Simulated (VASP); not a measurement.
Crystal: BiClO.

```
Bi Cl O
1.0
     3.88551    0.00000    0.00000
     0.00000    3.88551    0.00000
     0.00000    0.00000    7.34890
Bi Cl O
2 2 2
Direct
  0.00000 0.50000 0.67096
  0.50000 0.00000 0.32904
  0.50000 0.00000 0.85280
  0.00000 0.50000 0.14720
  0.50000 0.50000 0.50000
  0.00000 0.00000 0.50000
```

```yaml
Program: VASP 6.6.1
Task: relaxation of cell and atoms
Functional: revPBE
Dispersion: D4
Potentials_or_basis: VASP PAW PBE potentials, release 64 (Bi_d, Cl, O)
Cutoff: 600 eV
k_mesh: 7 × 7 × 4
Occupations: fermi-dirac, width 0.05 eV
Spin: no spin polarisation
```

At the start: pressure 1.5 GPa; volume 18.49 Å³/atom.

Q: How do energy, volume and symmetry change on relaxing?

A: Over 11 steps the energy falls by 2.5 meV/atom and the volume is 18.52 Å³/atom (+0.1 %); space group P4/nmm (No. 129, to 0.05 Å).

The path:
| step | energy change (eV) | largest force (eV/Å) | pressure (GPa) | volume (Å³) |
| --- | --- | --- | --- | --- |
| 1 | 0.0000 | 0.4273 | 1.47 | 110.95 |
| 2 | -0.0029 | 0.2315 | -1.55 | 113.70 |
| 3 | -0.0114 | 0.0669 | -0.19 | 112.41 |
| 4 | -0.0124 | 0.0383 | -0.12 | 112.15 |
| 5 | -0.0136 | 0.0570 | 0.04 | 111.61 |
| 6 | -0.0137 | 0.0653 | 0.09 | 111.43 |
| 7 | -0.0145 | 0.0539 | 0.03 | 111.38 |
| 8 | -0.0150 | 0.0356 | -0.05 | 111.29 |
| 9 | -0.0152 | 0.0228 | 0.05 | 111.14 |
| 10 | -0.0152 | 0.0290 | 0.12 | 111.05 |
| 11 | -0.0153 | 0.0106 | 0.04 | 111.10 |

Final structure:
```
CELL_PARAMETERS angstrom
3.91100 0.00000 0.00000
0.00000 3.91100 0.00000
0.00000 0.00000 7.26349
ATOMIC_POSITIONS crystal
Bi 0.00000 0.50000 0.67477
Bi 0.50000 0.00000 0.32523
Cl 0.50000 0.00000 0.85576
Cl 0.00000 0.50000 0.14424
O 0.50000 0.50000 0.50000
O 0.00000 0.00000 0.50000
```

The cell as given is a measured one (18.49 Å³/atom); revPBE+D4 puts the equilibrium volume +0.1 % from it, thermal expansion not counted.

Caveat: the PAW data sets were made with another functional, which shifts forces and pressure a little.

Cost: the revPBE+D4 cell relaxation behind this (6 atoms in its input) took 9.9 min of wall time on one MPI rank of AMD EPYC 9R14 (Zen 4). The command was `mpirun -np 1 vasp_std > vasp.out`. The host was shared with other jobs, which can slow a run.
